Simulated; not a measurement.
CH3I on a (111) slab of Ge (Fd-3m (No. 227)), 4 planes, outer planes Ge (top) and Ge (bottom), 1 a cell of 56.3 Å², relaxed and still whole (its atoms last):

```
Ge C I H
1.0
     8.06015    0.00000    0.00000
    -4.03007    6.98029    0.00000
     0.00000    0.00000   23.92148
Ge C I H
16 1 1 3
Direct
  0.66667 0.33333 0.33443
  0.66667 0.83333 0.33443
  0.16667 0.33333 0.33443
  0.16667 0.83333 0.33443
  0.50000 0.50000 0.36882
  0.50000 0.00000 0.36882
  0.00000 0.50000 0.36882
  0.00000 0.00000 0.36882
  0.00635 0.49352 0.47685
  0.99500 0.98604 0.47658
  0.51198 0.50227 0.47750
  0.51174 0.98834 0.47750
  0.84157 0.65827 0.51375
  0.84257 0.16293 0.51234
  0.33664 0.65781 0.51250
  0.33782 0.15842 0.50029
  0.60723 0.27663 0.63950
  0.29927 0.13323 0.63833
  0.64876 0.18464 0.61711
  0.65909 0.41343 0.61787
  0.65193 0.29619 0.68323
```

These are results of DFT PBE+D3(BJ), scalar-relativistic, plane waves, PAW, not measurements. Cutoff 420 eV; k points 3×3×1 on the computed 21-atom cell (Γ-centred); Gaussian smearing, width 0.10 eV; no spin polarisation. The cell repeats along c with a dipole correction in the vacuum.

It binds with 0.42 eV a molecule against the clean slab and the free molecule (no zero-point or thermal terms); its shortest contact is H–Ge 3.00 Å. Take first-order desorption with no barrier to adsorption, no reaction on the face and an assumed prefactor of 10^13 s⁻¹.

Q: How long does a molecule stay at 300 K?

A: τ = ν⁻¹·exp(E/k_BT) with k_BT = 0.0259 eV: E/k_BT = 16.2, so τ ≈ 1×10^-6 s. At about one hit a site a second (10⁻⁶ mbar) the coverage is near τ × 1 s⁻¹, so a layer needs roughly 9×10^-1 mbar.

Q: Where does its peak lie in a desorption experiment heated at 1 K/s?

A: The peak obeys E/(k_B·T_p²) = (ν/β)·exp(−E/k_BT_p). Solving gives T_p ≈ 155 K (E/k_BT_p = 31.5). An error of 0.1 eV in E moves it by about 37 K, and larger molecules have larger prefactors, which lowers it.

Q: Is this physisorption or chemisorption?

A: The tightest contact, I–Ge 3.31 Å, is 1.28 times the sum of covalent radii, and deformation and lateral interaction add up to +0.02 eV; about 0.05 e cross the plane between them. It lies between the two: closer or more distorted than a van der Waals contact, longer than a covalent bond.

The clean reference is an ideal cut relaxed in this small cell. Real faces with dangling bonds reconstruct or are passivated, and a lower clean face would weaken the binding, shorten τ and lower T_p.

Wall times, where recorded: PBE+D3(BJ) cell relaxation (2 atoms), 4.9 s; PBE+D3(BJ) single point (3 runs, 5 to 21 atoms), 5 to 29 s each; PBE+D3(BJ) relaxation (5 runs, 5 to 21 atoms), 12 s to 7 min each. They ran on 4 threads of various Arm Neoverse and Intel Xeon processors. Launch command of the longest: `dft run input.yaml --threads 4 --pin off --max-ram 10240MiB --backend cpu --events-out ev --progress --plain --runs-dir out`. This isn't a like-for-like benchmark. The hosts were shared, and the program was a development build.
